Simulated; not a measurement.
# VP4 (database structure): how the settings move a single-point run

Question: which choices in the input matter for VP4 (database structure)?

Method: reference: DFT PBE, plane waves, PAW, scalar-relativistic, no spin polarisation.

## Step 1: The starting structure

Symmetry: C2/c, No. 15, monoclinic system. The conventional cell has a = 5.304 Å, b = 11.090 Å, c = 5.929 Å, α = 90.00°, β = 110.87°, γ = 90.00°. P (site symmetry 1) is surrounded by 3 P at 2.23 to 2.26 Å and 1 V at 2.41 Å. V (site symmetry 2) is surrounded by 6 P at 2.38 to 2.46 Å. P (site symmetry 1) has 2 P at 2.21 to 2.26 Å and 2 V at 2.38 to 2.46 Å as nearest neighbours.

Coordinates:

```cif
data_structure
_symmetry_space_group_name_H-M 'P 1'
_symmetry_Int_Tables_number 1
_cell_length_a 5.3035
_cell_length_b 6.1465
_cell_length_c 5.9288
_cell_angle_alpha 81.159
_cell_angle_beta 69.130
_cell_angle_gamma 64.442
_cell_volume 162.92
loop_
_atom_site_label
_atom_site_type_symbol
_atom_site_fract_x
_atom_site_fract_y
_atom_site_fract_z
_atom_site_occupancy
P1 P 0.49914 0.55312 0.81140 1
P2 P 0.94774 0.55312 0.68860 1
P3 P 0.50086 0.44688 0.18860 1
P4 P 0.05226 0.44688 0.31140 1
V1 V 0.06271 0.87458 0.75000 1
V2 V 0.93729 0.12542 0.25000 1
P5 P 0.36728 0.81884 0.32200 1
P6 P 0.81388 0.81884 0.17800 1
P7 P 0.63272 0.18116 0.67800 1
P8 P 0.18612 0.18116 0.82200 1
```

## Step 2: Baseline

File input.yaml:

```yaml
crystal:
  lattice:
    - [5.303524, 0.0, 0.0]
    - [2.651762, -5.545052, 0.0]
    - [2.112122, 0.0, -5.539797]
  atoms:
    - { symbol: P, position: [0.49914, 0.55312, 0.8114] }
    - { symbol: P, position: [0.94774, 0.55312, 0.6886] }
    - { symbol: P, position: [0.50086, 0.44688, 0.1886] }
    - { symbol: P, position: [0.05226, 0.44688, 0.3114] }
    - { symbol: V, position: [0.06271, 0.87458, 0.75] }
    - { symbol: V, position: [0.93729, 0.12542, 0.25] }
    - { symbol: P, position: [0.36728, 0.81884, 0.322] }
    - { symbol: P, position: [0.81388, 0.81884, 0.178] }
    - { symbol: P, position: [0.63272, 0.18116, 0.678] }
    - { symbol: P, position: [0.18612, 0.18116, 0.822] }
  symmetry: { tolerance: 0.0003 }
kpoints:
  mp_grid: { grid: [4, 4, 3], shift: [0, 0, 0] }
magnetization:
  spin_polarized: false
scf:
  occupations: { method: fermi_dirac }
hamiltonian:
  pseudopotentials: { kind: paw }
  xc: pbe
basis:
  ecutwfc: 420
output:
  forces: true
  stress: true
  eigenvalues: true
  write_density: true
  write_potential: true
  elf: true
  volumetric_format: npy
```

Launch:

```console
$ dft run input.yaml --threads 1 --pin off --max-ram 2560MiB --backend cpu --events-out ev --progress --plain --runs-dir out
```

The program printed, cut to the lines that bear on the results:

```text
Warning: RAYON_NUM_THREADS=1 ignored (pool sized by the plan → 1); use --threads N
[...]
Pseudopotentials: kind: paw
Pseudopotential: P, paw, valence charge 5, recommended cutoff 420 eV (normal), P.paw
Pseudopotential: V, paw, valence charge 13, recommended cutoff 420 eV (normal), V.paw
Functional definition: PBE
[...]
Crystal: 10 atoms, lattice volume = 162.916 Å³
Basis set: ecut = 420 eV, 3177 PW (Γ), exchange–correlation on 72×90×80 points (8 copies of the dense FFT grid, shifted against one another)
Bands: 43, of which v1, the nominal top of the filled ones, is band 33 counted from 1 (32 counted from 0)
Symmetry: 4 space group operations
Space group: C2/c (ITA 15), of the structure as read, at distance tolerance 1.6e-3 Å
k-points: 17 of 48
[...]
SCF iter   1: F=—  HF=-11874.030595 eV  |F-HF|=—  |Δ(HF+E_count)|=         —  Δρ=5.21e-3  dr2=5.41e-2  ethr=1.77e-3  ⟨swp⟩=8.1  Hψ=3704  notcnv=0
[...]
SCF iter   7: F=-11874.029781 eV  HF=-11874.029781 eV  |F-HF|=1.43e-8  |Δ(HF+E_count)|=   7.31e-8  Δρ=4.26e-6  dr2=3.22e-8  ethr=1.52e-10  ⟨swp⟩=13.3  Hψ=5668  notcnv=0
[...]
SCF converged after 7 iterations
Free energy (F): -11874.029781 eV
[...]
E sigma→0 (E₀):  -11873.950303 eV
Entropy (-TS):   -0.158957 eV (-15.896 meV/atom)
Fermi energy:    10.017564 eV
[...]
--- Forces (eV/Å), atoms counted from 1 ---
  atom   1  P     -0.25784281    -0.14812937     0.04282107
  atom   2  P      0.25784281    -0.14812937    -0.04282107
  atom   3  P      0.25784281     0.14812937    -0.04282107
  atom   4  P     -0.25784281     0.14812937     0.04282107
  atom   5  V      0.00000000    -0.05379304    -0.00000000
  atom   6  V      0.00000000     0.05379304     0.00000000
  atom   7  P     -0.29354236    -0.20351146    -0.17922499
  atom   8  P      0.29354236    -0.20351146     0.17922499
[...]
--- Stress (GPa, compression-positive) ---
       -1.849779      -0.000000       0.519300
       -0.000000      -2.567971       0.000000
        0.519298       0.000000      -2.988539
  P = ⅓ Tr σ = -2.4688 GPa (-24.688 kbar)
--- Band table (eV; the first three rows and the last of 17) ---
[...]
```

It took 7.3 s on 1 thread of Intel Xeon Platinum 8375C at 2.90GHz (Ice Lake), shared host; peak memory 0.49 GiB.

## Step 3: Variant: occupations.method tetrahedron_uncorrected, ecutwfc 14.7 Ry, accuracy medium

Edit input.yaml of step 2 so:

```diff
@@ -22,3 +22,3 @@
 scf:
-  occupations: { method: fermi_dirac }
+  occupations: { method: tetrahedron_uncorrected }
 hamiltonian:
@@ -27,3 +27,3 @@
 basis:
-  ecutwfc: 420
+  ecutwfc: "14.7 Ry"
 output:
@@ -32,5 +32,2 @@
   eigenvalues: true
-  write_density: true
-  write_potential: true
-  elf: true
-  volumetric_format: npy
+accuracy: medium
```

Launch:

```console
$ dft run input.yaml --threads 1 --pin off --max-ram 2560MiB --backend cpu --events-out ev --progress --plain --runs-dir out
```

The program printed, cut to the lines that bear on the results:

```text
Warning: basis.ecutwfc = 200.00368890801178 eV is below the records' recommended 420 eV, and the density's cutoff is lower with it unless basis.ecutrho_ratio is high enough to keep the records' density cutoff: compare with a run at a higher cutoff
Warning: RAYON_NUM_THREADS=1 ignored (pool sized by the plan → 1); use --threads N
band count auto-derived: 44 (N_el = 66.0; filled up to band 33; 43 by the electrons, moments and atoms)
[...]
Pseudopotentials: kind: paw
Pseudopotential: P, paw, valence charge 5, recommended cutoff 420 eV (normal), P.paw
Pseudopotential: V, paw, valence charge 13, recommended cutoff 420 eV (normal), V.paw
Functional definition: PBE
[...]
Crystal: 10 atoms, lattice volume = 162.916 Å³
Basis set: ecut = 200.00368890801178 eV, 1049 PW (Γ), exchange–correlation on 50×60×60 points (8 copies of the dense FFT grid, shifted against one another)
Bands: 44, of which v1, the nominal top of the filled ones, is band 33 counted from 1 (32 counted from 0)
Symmetry: 4 space group operations
[...]
SCF iter   9: F=-11855.716946 eV  HF=-11855.716946 eV  |F-HF|=5.28e-9  |Δ(HF+E_count)|=   1.57e-8  Δρ=2.75e-6  dr2=2.48e-8  ethr=1.52e-10  ⟨swp⟩=9.9  Hψ=3147  notcnv=0
[...]
SCF converged after 9 iterations
Free energy (F): -11855.716946 eV
[...]
E sigma→0 (E₀):  -11855.716946 eV
Entropy (-TS):   -0.008796 eV (-0.880 meV/atom)
Fermi energy:    9.972889 eV
[...]
--- Forces (eV/Å), atoms counted from 1 ---
  atom   1  P     -0.32731013    -0.21567138     0.04558718
  atom   2  P      0.32731013    -0.21567138    -0.04558718
  atom   3  P      0.32731013     0.21567138    -0.04558718
  atom   4  P     -0.32731013     0.21567138     0.04558718
  atom   5  V     -0.00000000    -0.34824066    -0.00000000
  atom   6  V      0.00000000     0.34824066     0.00000000
  atom   7  P     -0.41889972    -0.25184385    -0.28833214
  atom   8  P      0.41889972    -0.25184385     0.28833214
[...]
--- Stress (GPa, compression-positive) ---
       -3.951220      -0.000000       1.107773
       -0.000000      -5.017513       0.000000
        1.107773       0.000000      -6.057602
  P = ⅓ Tr σ = -5.0088 GPa (-50.088 kbar)
--- Band table (eV; the first three rows and the last of 17) ---
[...]
```

Run time: 2.5 s. Hardware: 1 thread of Intel Xeon Platinum 8375C at 2.90GHz (Ice Lake), shared host; peak memory 0.38 GiB.

Changing the smearing, cutoff and accuracy level moves the energy by +1.82 eV/atom (σ→0 values), and the pressure goes from -2.5 to -5.0 GPa and the largest force goes from 0.40 to 0.57 eV/Å. More than one kind of setting changed, and this run alone doesn't tell their shares apart. The log warns that the cutoff is under what these potentials recommend, so the shift holds truncation error. The variant is not converged in its settings.

## Step 4: A further run, with the input changed

Edit input.yaml of step 2 so:

```diff
@@ -36 +36,2 @@
   volumetric_format: npy
+total_charge: 1
```

Launch:

```console
$ dft run input.yaml --threads 1 --pin off --max-ram 2560MiB --backend cpu --events-out ev --progress --plain --runs-dir out
```

The program printed, cut to the lines that bear on the results:

```text
Warning: RAYON_NUM_THREADS=1 ignored (pool sized by the plan → 1); use --threads N
[...]
Pseudopotentials: kind: paw
Pseudopotential: P, paw, valence charge 5, recommended cutoff 420 eV (normal), P.paw
Pseudopotential: V, paw, valence charge 13, recommended cutoff 420 eV (normal), V.paw
Functional definition: PBE
[...]
Crystal: 10 atoms, lattice volume = 162.916 Å³
Basis set: ecut = 420 eV, 3177 PW (Γ), exchange–correlation on 72×90×80 points (8 copies of the dense FFT grid, shifted against one another)
Bands: 43, of which v1, the nominal top of the filled ones, is band 33 counted from 1 (32 counted from 0)
Symmetry: 4 space group operations
Space group: C2/c (ITA 15), of the structure as read, at distance tolerance 1.6e-3 Å
k-points: 17 of 48
[...]
SCF iter   1: F=—  HF=-11886.226788 eV  |F-HF|=—  |Δ(HF+E_count)|=         —  Δρ=1.07e-1  dr2=2.84e1  ethr=1.77e-3  ⟨swp⟩=8.0  Hψ=3603  notcnv=0
[...]
SCF converged after 9 iterations
Free energy (F): -11883.883704 eV
[...]
E sigma→0 (E₀):  -11883.780009 eV
Entropy (-TS):   -0.207389 eV (-20.739 meV/atom)
Fermi energy:    9.698021 eV
[...]
--- Forces (eV/Å), atoms counted from 1 ---
  atom   1  P     -0.08436352    -0.01137938    -0.00718294
  atom   2  P      0.08436352    -0.01137938     0.00718294
  atom   3  P      0.08436352     0.01137938     0.00718294
  atom   4  P     -0.08436352     0.01137938    -0.00718294
  atom   5  V      0.00000000    -0.16646712    -0.00000000
  atom   6  V      0.00000000     0.16646712     0.00000000
  atom   7  P     -0.20935570    -0.04910885    -0.16350528
  atom   8  P      0.20935570    -0.04910885     0.16350528
[...]
--- Stress (GPa, compression-positive) ---
        1.412566      -0.000000       0.502749
       -0.000000       0.504739      -0.000000
        0.502745      -0.000000      -0.097033
  P = ⅓ Tr σ = 0.6068 GPa (6.068 kbar)
--- Band table (eV; the first three rows and the last of 17) ---
[...]
```

Run time: 8.8 s. Hardware: 1 thread of Intel Xeon Platinum 8375C at 2.90GHz (Ice Lake), shared host; peak memory 0.48 GiB.

## Step 5: Checking the result

The run converged and reported no error. That alone doesn't make the input a sound one.

Look at the input: total_charge is 1. The typed charge changes the electron count, so this is no longer the system that was meant.

The way back: delete total_charge (the default then holds).

Total energies don't compare across a change of charge; the pressure goes from -2.5 to 0.6 GPa and the largest force goes from 0.40 to 0.27 eV/Å. A charged periodic cell is neutralised by a uniform background, so its energy and pressure also depend on the cell's size.

## Step 6: Variant: xc r2scan, xc_grid 3

Edit input.yaml of step 2 so:

```diff
@@ -25,5 +25,6 @@
   pseudopotentials: { kind: paw }
-  xc: pbe
+  xc: r2scan
 basis:
   ecutwfc: 420
+  xc_grid: 3
 output:
```

Launch:

```console
$ dft run input.yaml --threads 1 --pin off --max-ram 2560MiB --backend cpu --events-out ev --progress --plain --runs-dir out
```

The program printed, cut to the lines that bear on the results:

```text
Warning: basis.ecutwfc = 420 eV is below the records' recommended 500 eV, and the density's cutoff is lower with it unless basis.ecutrho_ratio is high enough to keep the records' density cutoff: compare with a run at a higher cutoff
Warning: RAYON_NUM_THREADS=1 ignored (pool sized by the plan → 1); use --threads N
[...]
Pseudopotentials: kind: paw
Pseudopotential: P, paw, valence charge 5, recommended cutoff 500 eV (meta_gga), P.paw
Pseudopotential: V, paw, valence charge 13, recommended cutoff 500 eV (meta_gga), V.paw
Functional definition: r2SCAN
[...]
Crystal: 10 atoms, lattice volume = 162.916 Å³
Basis set: ecut = 420 eV, 3177 PW (Γ), exchange–correlation on 108×135×120 points (27 copies of the dense FFT grid, shifted against one another)
Bands: 43, of which v1, the nominal top of the filled ones, is band 33 counted from 1 (32 counted from 0)
Symmetry: 4 space group operations
Space group: C2/c (ITA 15), of the structure as read, at distance tolerance 1.6e-3 Å
k-points: 17 of 48
[...]
SCF iter   8: F=-11911.498933 eV  HF=-11911.498933 eV  |F-HF|=4.98e-9  |Δ(HF+E_count)|=   1.09e-7  Δρ=4.05e-6  dr2=4.16e-8  dr2_τ=8.22e-10  ethr=1.52e-10  ⟨swp⟩=12.8  Hψ=6032  notcnv=0
[...]
SCF converged after 8 iterations
Free energy (F): -11911.498933 eV
[...]
E sigma→0 (E₀):  -11911.421855 eV
Entropy (-TS):   -0.154155 eV (-15.415 meV/atom)
Fermi energy:    10.041902 eV
[...]
--- Forces (eV/Å), atoms counted from 1 ---
  atom   1  P     -0.09063184    -0.03013986    -0.00243821
  atom   2  P      0.09063184    -0.03013986     0.00243821
  atom   3  P      0.09063184     0.03013986     0.00243821
  atom   4  P     -0.09063184     0.03013986    -0.00243821
  atom   5  V      0.00000000    -0.02717587    -0.00000000
  atom   6  V      0.00000000     0.02717587     0.00000000
  atom   7  P     -0.24958559    -0.18549667    -0.11509388
  atom   8  P      0.24958559    -0.18549667     0.11509388
[...]
--- Stress (GPa, compression-positive) ---
       -3.532634      -0.000000       0.306614
       -0.000000      -4.189542       0.000000
        0.306614       0.000000      -3.790463
  P = ⅓ Tr σ = -3.8375 GPa (-38.375 kbar)
--- Band table (eV; the first three rows and the last of 17) ---
[...]
```

It took 14 s on 1 thread of Intel Xeon Platinum 8375C at 2.90GHz (Ice Lake), shared host; peak memory 0.58 GiB.

A change of functional puts the total energy on another scale; the pressure goes from -2.5 to -3.8 GPa and the largest force goes from 0.40 to 0.33 eV/Å. The numerical grids changed too. The cutoff is under what these potentials recommend, as the log warns, so basis error is mixed in. Cost: 8 SCF cycles against 7, 14 s against 7.3 s.

## Step 7: Variant: occupations.method gaussian, occupations.width 0.001, dispersion d3bjatm

Edit input.yaml of step 2 so:

```diff
@@ -22,3 +22,3 @@
 scf:
-  occupations: { method: fermi_dirac }
+  occupations: { method: gaussian, width: 0.001 }
 hamiltonian:
@@ -26,2 +26,3 @@
   xc: pbe
+  dispersion: d3bjatm
 basis:
@@ -32,5 +33 @@
   eigenvalues: true
-  write_density: true
-  write_potential: true
-  elf: true
-  volumetric_format: npy
```

Launch:

```console
$ dft run input.yaml --threads 1 --pin off --max-ram 2560MiB --backend cpu --events-out ev --progress --plain --runs-dir out
```

The program printed, cut to the lines that bear on the results:

```text
Warning: RAYON_NUM_THREADS=1 ignored (pool sized by the plan → 1); use --threads N
[...]
Pseudopotentials: kind: paw
Pseudopotential: P, paw, valence charge 5, recommended cutoff 420 eV (normal), P.paw
Pseudopotential: V, paw, valence charge 13, recommended cutoff 420 eV (normal), V.paw
Functional definition: PBE
[...]
Crystal: 10 atoms, lattice volume = 162.916 Å³
Basis set: ecut = 420 eV, 3177 PW (Γ), exchange–correlation on 72×90×80 points (8 copies of the dense FFT grid, shifted against one another)
Bands: 43, of which v1, the nominal top of the filled ones, is band 33 counted from 1 (32 counted from 0)
Symmetry: 4 space group operations
Space group: C2/c (ITA 15), of the structure as read, at distance tolerance 1.6e-3 Å
k-points: 17 of 48
[...]
SCF iter   1: F=—  HF=-11878.236165 eV  |F-HF|=—  |Δ(HF+E_count)|=         —  Δρ=5.08e-3  dr2=4.53e-2  ethr=1.77e-3  ⟨swp⟩=8.4  Hψ=3668  notcnv=0  defer=5
[...]
SCF converged after 7 iterations
Free energy (F): -11878.234039 eV
[...]
E sigma→0 (E₀):  -11878.234020 eV
Entropy (-TS):   -0.000037 eV (-0.004 meV/atom)
Fermi energy:    9.995411 eV
[...]
--- Forces (eV/Å), atoms counted from 1 ---
  atom   1  P     -0.24989195    -0.17263337     0.05562720
  atom   2  P      0.24989195    -0.17263337    -0.05562720
  atom   3  P      0.24989195     0.17263337    -0.05562720
  atom   4  P     -0.24989195     0.17263337     0.05562720
  atom   5  V      0.00000000    -0.02734371     0.00000000
  atom   6  V     -0.00000000     0.02734371    -0.00000000
  atom   7  P     -0.25161217    -0.25920835    -0.17429651
  atom   8  P      0.25161217    -0.25920835     0.17429651
[...]
--- Stress (GPa, compression-positive) ---
       -5.693751      -0.000000       0.818152
       -0.000000      -6.887109       0.000000
        0.818153       0.000000      -7.325136
  P = ⅓ Tr σ = -6.6353 GPa (-66.353 kbar)
--- Band table (eV; the first three rows and the last of 17) ---
[...]
```

It took 6.3 s on 1 thread of Intel Xeon Platinum 8375C at 2.90GHz (Ice Lake), shared host; peak memory 0.48 GiB.

The energy moves by -428.4 meV/atom, nearly all of it the dispersion term itself (-428.1 meV/atom); that offset belongs to the model and is no gain or loss of stability; the pressure goes from -2.5 to -6.6 GPa.

## Step 8: Side by side

```
                                                                            run     ending                                           energy change  pressure (GPa)  gap (eV)  force (eV/Å)  cycles   time
                                                                      reference  converged                                                       0            -2.5      0.00          0.40       7  7.3 s
1: occupations.method tetrahedron_uncorrected, ecutwfc 14.7 Ry, accuracy medium  converged                                     +1.82 eV/atom (σ→0)            -5.0      0.00          0.57       9  2.5 s
                                                              2: total_charge 1  converged                                          not comparable             0.6      0.00          0.27       9  8.8 s
                                                        3: xc r2scan, xc_grid 3  converged                                          not comparable            -3.8      0.00          0.33       8   14 s
    4: occupations.method gaussian, occupations.width 0.001, dispersion d3bjatm  converged  -428.4 meV/atom (σ→0) (offset of the dispersion model)            -6.6      0.00          0.40       7  6.3 s
```

Times don't compare one to one where runs were asked for different outputs or read a saved state (see the inputs); cycles may leave out searches for a lower state.

Residual by cycle in the longest SCF loop of each run; runs are numbered as in the table. The quantity is the density residual dr2, in eV.

```
cycle  reference    run 1    run 2    run 3   run 4
    1     0.0541     6.62     28.4   0.0809  0.0453
    2    0.00494     9.17     6.04   0.0668  0.0042
    3     4.9e-4    0.392      0.4  0.00899  3.9e-4
    4     2.6e-5   0.0307  0.00376  0.00113  1.3e-5
    5     4.1e-6  0.00725   4.0e-4   8.0e-5  1.7e-6
    6     4.9e-7   1.6e-4   4.8e-5   8.1e-6  1.0e-7
    7     3.2e-8   2.1e-5   3.3e-6   2.4e-6  4.1e-9
    8          -   4.2e-7   3.1e-7   4.2e-8       -
    9          -   2.5e-8   4.7e-8        -       -
```

What this shows: «occupations.method tetrahedron_uncorrected, ecutwfc 14.7 Ry, accuracy medium» moves the energy by +1.82 eV/atom. Runs 1 and 3 ran under the cutoff that the potentials recommend, as the log warns, so basis error is mixed into their values. The reference leaves spin out although V can carry a moment, so its state need not be the lowest.

The reference is no final answer either: its mesh is coarse for a cell with so small a gap or none.
